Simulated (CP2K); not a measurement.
Runs of CP2K 2026.2 on AlAs. Symmetry: Fm-3m, No. 225, cubic system. The conventional cell has a = 5.297 Å, b = 5.297 Å, c = 5.297 Å, α = 90.00°, β = 90.00°, γ = 90.00°. As (site symmetry m-3m) is surrounded by 6 Al at 2.65 Å. Al (site symmetry m-3m) has 6 As at 2.65 Å as nearest neighbours. Measurements of this composition are mostly on another form, of space group No. 216.

| level | cutoff of the non-local correlation (Ry) | cutoff radius of the dispersion sum (A) | gap on the mesh (eV) | pressure (GPa) |
| --- | --- | --- | --- | --- |
| PBEsol+rVV10 | 300 | - | none | -0.3 |
| PBEsol+D3 | - | 20 | none | (a) |
| PBEsol+D4 | - | 20 | none | (b) |
| PBEsol+D3(BJ)+ATM | - | 20 | none | -3.0 |
| PBEsol | - | - | none | -0.2 |

Alike in all rows: task single point; potentials or basis POTENTIAL_UZH As GTH-PBE-q5, Al GTH-PBE-q3; TZVP-MOLOPT-PBE-GTH basis; no spin polarisation; cell as given; k mesh 9 × 9 × 9; smearing fermi-dirac 0.05 eV.

Estimate the missing entries.

(a) -1.6; (b) -2.1.

Caveats: the potentials were made for another functional, which shifts forces and pressure; the basis of atomic orbitals isn't converged, which shifts pressures, moduli and gaps; pairwise dispersion overbinds metals, which lowers pressure and volume (some runs).

A k mesh can miss the band edges, and the runs leave out spin-orbit coupling on As.

A gap of «none» marks a metal or a gap under the smearing width.

Timing: 5 timed runs behind this (inputs of 2 atoms) needed 22 to 34 s of wall time each (median 22 s), on one thread of Arm Neoverse V2. For example: PBEsol+D3 single point, 22 s; PBEsol+D4 single point, 22 s; PBEsol single point, 22 s. Launch command: `OMP_NUM_THREADS=1 cp2k.psmp -i alas_scf.inp -o alas_scf.out`. The times give a sense of scale, and aren't a controlled comparison. The hosts were shared with other jobs, which can slow a run.
